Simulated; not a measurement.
Input for the program (plane-wave DFT), Al2O3:

```yaml
crystal:
  lattice:
    - [1.500843248, 0.8665122532, 5.76671378]
    - [-1.500843248, 0.8665122532, 5.76671378]
    - [0.0, -1.7330245065, 5.76671378]
  atoms:
    - { symbol: Al, position: [0.80706128, 0.80706128, 0.80706128] }
    - { symbol: Al, position: [0.30673961, 0.30673961, 0.30673961] }
    - { symbol: O, position: [0.97182741, 0.97182741, 0.97182741] }
    - { symbol: O, position: [0.41787587, 0.41787587, 0.41787587] }
    - { symbol: O, position: [0.19349481, 0.19349481, 0.19349481] }
basis:
  ecutwfc: "23 Ha"
kpoints:
  mp_grid: { grid: [6, 6, 6] }
hamiltonian:
  xc: rpbe
scf:
  occupations: { method: gaussian, width: 0.1 }
output:
  forces: true
  stress: true
  eigenvalues: true
```

Command:

```bash
dft run input.yaml --threads 1 --pin off --max-ram 1331MiB --backend cpu --events-out ev --progress --plain --runs-dir out
```

From the log (HF is the Harris–Foulkes energy, dr2 the density residual in eV):

```text
basis.fft_grid_basis auto: the FFT boxes are laid along the combinations [[1, 0, -1], [0, 1, -1], [0, 0, 1]] of the cell's own vectors, 3.002, 3.002 and 6.021 Å long. The dense box has 25×25×50 points. Along the cell's own vectors, as sized, it would have 50×50×50, 4.00 times as many. Of the 6 symmetry operations that the crystal satisfies within crystal.symmetry.tolerance (time reversal apart …
Pseudopotential: Al, paw, valence charge 3, recommended cutoff 420 eV (normal)
Pseudopotential: O, paw, valence charge 6, recommended cutoff 420 eV (normal)
Crystal: 5 atoms, lattice volume = 44.998 Å³
Basis set: ecut = 625.8618 eV, 1589 PW (Γ), FFT grids on a1−a3, a2−a3, a3, exchange–correlation on 50×50×100 points (8 copies of the dense FFT grid, shifted against one another)
Bands: 17, of which v1, the nominal top of the filled ones, is band 12 counted from 1 (11 counted from 0)
Symmetry: 6 space group operations
Space group: R3m (ITA 160), of the structure as read, at distance tolerance 3.6e-5 Å
k-points: 32 of 216 (time reversal used)
PAW frozen core: Al, regenerated for the run's functional, and the local potential with it (the file was generated under x = pbe(κ = 0.804, μ = 0.2195), c = pbe(β = 0.0667))
PAW frozen core: O, regenerated for the run's functional, and the local potential with it (the file was generated under x = pbe(κ = 0.804, μ = 0.2195), c = pbe(β = 0.0667))
Initial density: superposition of atomic densities, corrected by the library's trained network
SCF iter   1: HF=-2795.121572 eV  Δρ=5.18e-3  dr2=1.35e-2
SCF iter   2: HF=-2795.118900 eV  Δρ=1.92e-3  dr2=9.85e-4
SCF iter   3: HF=-2795.119048 eV  Δρ=6.27e-4  dr2=9.58e-5
automatic band count: iteration 3 solves 16 bands in place of 17: the levels show a gap, and the empty bands left out lie too high to hold charge; the band table lists the bands solved (type scf.n_extra_bands for more)
SCF iter   4: HF=-2795.119161 eV  Δρ=7.11e-5  dr2=1.20e-6
SCF iter   5: HF=-2795.119163 eV  Δρ=1.94e-5  dr2=1.21e-7
SCF iter   6: F=-2795.119163 eV  HF=-2795.119163 eV  Δρ=4.73e-6  dr2=7.63e-9
SCF 1 converged in 6 iterations: F = -2795.119163 eV  dr2 = 7.63e-9
SCF converged after 6 iterations
Free energy (F): -2795.119163 eV
E sigma→0 (E₀):  -2795.119163 eV
Fermi energy:    10.198891 eV
--- Forces (eV/Å), atoms counted from 1 ---
  atom   1  Al    -0.00000000     0.00000000    -0.01986989
  atom   2  Al     0.00000000     0.00000000    -0.00033715
  atom   3  O      0.00000000     0.00000000    -0.01516869
  atom   4  O     -0.00000000     0.00000000    -0.07580430
  atom   5  O      0.00000000    -0.00000000     0.11119786
--- Stress (GPa, compression-positive) ---
       13.009005       0.000000       0.000000
        0.000000      13.009005       0.000000
        0.000000       0.000000      11.609901
  P = ⅓ Tr σ = 12.5426 GPa (125.426 kbar)
```

These settings were drawn at random to show what each does; none of the numbers is a converged property of the crystal. Forces of this functional on these PAW sets can be off by 10 %.

Wall times with 5 atoms in the input: PBE single point, 5.8 s; RPBE single point, 8.6 s. They ran on one thread (processor not recorded). Each time covers all that its run computed. The program was a development build.
